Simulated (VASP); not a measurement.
Runs of VASP 6.6.1 on GaAs. Symmetry: P6_3mc, No. 186, hexagonal system. Conventional cell: a = 3.994 Å, b = 3.994 Å, c = 6.586 Å, α = 90.00°, β = 90.00°, γ = 120.00°. As (site symmetry 3m) has 4 Ga at 2.45 to 2.46 Å as nearest neighbours. Around Ga (site symmetry 3m) lie 4 As at 2.45 to 2.46 Å. Measurements of this composition are mostly on another form, of space group No. 216.

```csv
level,gap on the mesh (eV),pressure (GPa),relaxed volume (Å³/atom)
vdW-DF2,none,0.0,(c)
rev-vdW-DF2,0.16,0.0,(b)
vdW-DF,none,0.0,(a)
optB88-vdW,none,0.0,23.67
BEEF-vdW,none,0.0,24.17
vdW-DF-cx,0.36,0.0,22.89
optPBE-vdW,none,0.0,24.08
optB86b-vdW,0.23,0.0,(d)
```

Alike in all rows: task relaxation of cell and atoms; potentials or basis VASP PAW PBE potentials, release 64 (As, Ga_d); no spin polarisation; cell relaxed; k mesh 8 × 8 × 4; cutoff (eV) 600; smearing fermi-dirac 0.05 eV.

Question: Estimate the missing entries.

Answer: (a) 24.97; (b) 23.32; (c) 26.03; (d) 23.23.

Caveats: the PAW data sets were made with another functional, which shifts forces and pressure a little; this crystal is a semiconductor, whose small gap the functional closes, so the metal is an error of the method (some runs).

A k mesh can miss the band edges, and the runs leave out spin-orbit coupling on As, Ga.

A gap of «none» marks a metal or a gap under the smearing width.

Runs at the PBE level aren't shown here.

Time and hardware: 8 timed runs behind this (inputs of 4 atoms) took 4.8 to 12 min of wall time each (median 6.8 min), on one MPI rank of Intel Xeon Platinum 8559C (Emerald Rapids). Among them: rev-vdW-DF2 cell relaxation, 4.8 min; vdW-DF-cx cell relaxation, 5.5 min; optB88-vdW cell relaxation, 7.7 min; vdW-DF cell relaxation, 12 min. This isn't a like-for-like benchmark. The hosts were shared with other jobs, which can slow a run.
